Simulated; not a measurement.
HBr under changes of volume

One of the cells (28.814 Å³/atom); the others are scaled copies at fixed shape and fractional positions:

```
CELL_PARAMETERS angstrom
3.35378 0.00000 0.00000
1.67689 4.03882 0.00000
1.67689 0.00000 4.25440
ATOMIC_POSITIONS crystal
Br 0.51063 0.99638 0.99092
H 0.00740 0.99838 0.99895
```

The cell comes from a database or a generator and needn't be the stable form of this composition.

* Program: an electronic-structure code
* Functional: PBEsol
* Dispersion: D3(BJ)
* Potentials or basis: all-electron LAPW, scalar-relativistic
* Cutoff: 376 eV (chosen from the basis error)
* Basis error allowed: 0.001 eV/atom
* k mesh: 9 × 7 × 6
* Occupations: fermi-dirac, width 0.1 eV
* Spin: no spin polarisation

```csv
volume (Å³/atom),energy over the lowest point (meV/atom),pressure (GPa),gap on the mesh (eV),largest force (eV/Å)
27.085,?,?,?,?
27.661,0.00,0.1,1.66,0.153
28.237,0.30,-0.3,1.60,0.154
28.814,2.13,-0.7,1.54,0.154
29.390,5.33,-1.1,1.49,0.154
29.966,9.77,-1.4,1.43,0.155
30.542,15.32,-1.7,1.38,0.156
```

Task: What does the run at 27.085 Å³/atom give?

Result: Energy over the lowest point 1.38 meV/atom; pressure 0.6 GPa; gap on the mesh 1.72 eV; largest force 0.154 eV/Å.

Worked out: A Birch-Murnaghan fit of order 3 (a polynomial in V^(-2/3)) to the other rows has its minimum at 27.84 Å³/atom with B0 = V·E''(V) = 22 GPa and B' = 4.1 at fixed shape and positions, which overstates the stiffness. It gives 1.40 meV/atom at 27.085 Å³/atom, against the run's 1.38, and -dE/dV = 0.6 GPa, against 0.6. A straight line through the other rows of the gap, of slope -2.83 eV per unit of ln V, extrapolates to 1.72 eV, against the run's 1.72.

Energies are extrapolated to zero smearing.

Caveats: an odd mesh through Γ misses points on the zone boundary, where band edges often lie. Spin-orbit coupling on Br is left out.

Timing: 7 timed runs behind this (PBEsol+D3(BJ) single point; inputs of 2 atoms) needed 78 to 86 s of wall time each (median 79 s), on one thread of Intel Xeon at 2.7 GHz. Launch command: `dft run input.yaml --threads 1 --pin off --max-ram 3072MiB --backend cpu --events-out ev --progress --plain --runs-dir out`. The hosts were shared with other jobs. The program was a development build.
